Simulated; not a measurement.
# Compressing TiPd: a fit and a missing row

TiPd, Pm-3m, a = 3.155 Å. The structure is a COD entry; whether it is the stable form wasn't checked. The program: r2SCAN, PAW, 500 eV, Γ-centred 14×14×14 mesh on 2 atoms, Gaussian smearing 0.10 eV; no spin polarisation. Symmetry fixes shape and atoms, so the cell is only scaled; pressure is positive in compression.

| V (Å³/atom) | P (GPa) |
| --- | --- |
| 13.823 | ? |
| 14.295 | 19.13 |
| 14.766 | 11.68 |
| 15.237 | 5.36 |
| 15.708 | -0.01 |
| 16.180 | -4.57 |
| 16.651 | -8.44 |
| 17.279 | -12.69 |

Problem. Take V0 = 15.708 Å³/atom, count pressures from its P0 = -0.01 GPa, fit the third-order Birch–Murnaghan form to the other rows, and predict the missing pressure.

Solution. With the Eulerian strain f = ½[(V0/V)^(2/3) − 1] and y = (P − P0)/[3f(1 + 2f)^(5/2)], the form is the line y = B0 + 1.5 B0 (B0′ − 4) f. Rows (f, y): 0.03243, 168.1; 0.02105, 167.0; 0.01025, 166.0; -0.00977, 163.4; -0.01906, 162.5; -0.03079, 160.9. Means f = 0.0006850, y = 164.65; Σ(Δf)² = 0.003004, ΣΔfΔy = 0.3438; the slope is their ratio. y = 164.6 + 114.5 f GPa, so B0 = 164.6 GPa and B0′ = 4 + 2 × (114.5)/(3 × 164.6) = 4.46. At V = 13.823, f = 0.04448, y = 169.69 and P = 28.01 GPa. The run gave 27.92 GPa, so the fit is 0.09 GPa too high, a small miss on the scale of the series.

Wall-clock times with 2 atoms in the input, where recorded: r2SCAN single point (7 runs), 6.5 to 18 s each; r2SCAN cell relaxation, 37 s. They ran on one thread of Arm Neoverse V2 or Intel Xeon at 2.5 GHz (Skylake/Cascade Lake). Each time covers all that its run computed. The hosts were shared, so the times are rough. The program was a development build.
